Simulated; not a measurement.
AlP:

```
P Al
1.0
     0.00000    2.72550    2.72550
     2.72550    0.00000    2.72550
     2.72550    2.72550    0.00000
P Al
1 1
Direct
  0.75000 0.75000 0.75000
  0.00000 0.00000 0.00000
```

| Item | Value |
| --- | --- |
| Program | unnamed code |
| Task | relaxation of cell and atoms |
| Functional | HF |
| Potentials or basis | built-in PAW |
| Cutoff | 420 eV (not typed: the program's choice for these potentials) |
| k mesh | 4 × 4 × 4 |
| Occupations | fermi-dirac, width 0.05 eV |
| Spin | no spin polarisation |

At the start: volume 20.25 Å³/atom.

Question: Where does the relaxation end?

Answer: It ends after 6 steps and the volume is 21.28 Å³/atom (+5.1 %); space group F-43m (No. 216, to 0.05 Å).

Step by step:
| step | energy change (eV) | largest force (eV/Å) | volume (Å³) |
| --- | --- | --- | --- |
| 1 | 0.0000 | 0.0000 | 40.49 |
| 2 | -0.0313 | 0.0000 | 42.28 |
| 3 | -0.0317 | 0.0000 | 42.54 |
| 4 | -0.0326 | 0.0000 | 42.54 |
| 5 | -0.0326 | 0.0000 | 42.57 |
| 6 | -0.0326 | 0.0000 | 42.57 |

Final structure:
```
CELL_PARAMETERS angstrom
0.00000 2.77131 2.77131
2.77131 0.00000 2.77131
2.77131 2.77131 0.00000
ATOMIC_POSITIONS crystal
P 0.75000 0.75000 0.75000
Al 0.00000 0.00000 0.00000
```

Caveat: the k mesh is coarse (spacing up to 0.50 Å⁻¹), so the values aren't converged, least of all with exact exchange; the plane-wave basis is chosen anew once the cell has moved, so the energies of steps on either side of that aren't comparable; the PAW data sets come from PBE, with cores solved anew for the run's functional, which leaves a small shift of forces and pressure.

Cost: the HF cell relaxation behind this (2 atoms in its input) took 28 s on one NVIDIA H100 GPU, with 2 threads of AMD EPYC 7R13 (Zen 3). The host was shared, and the program was a development build.
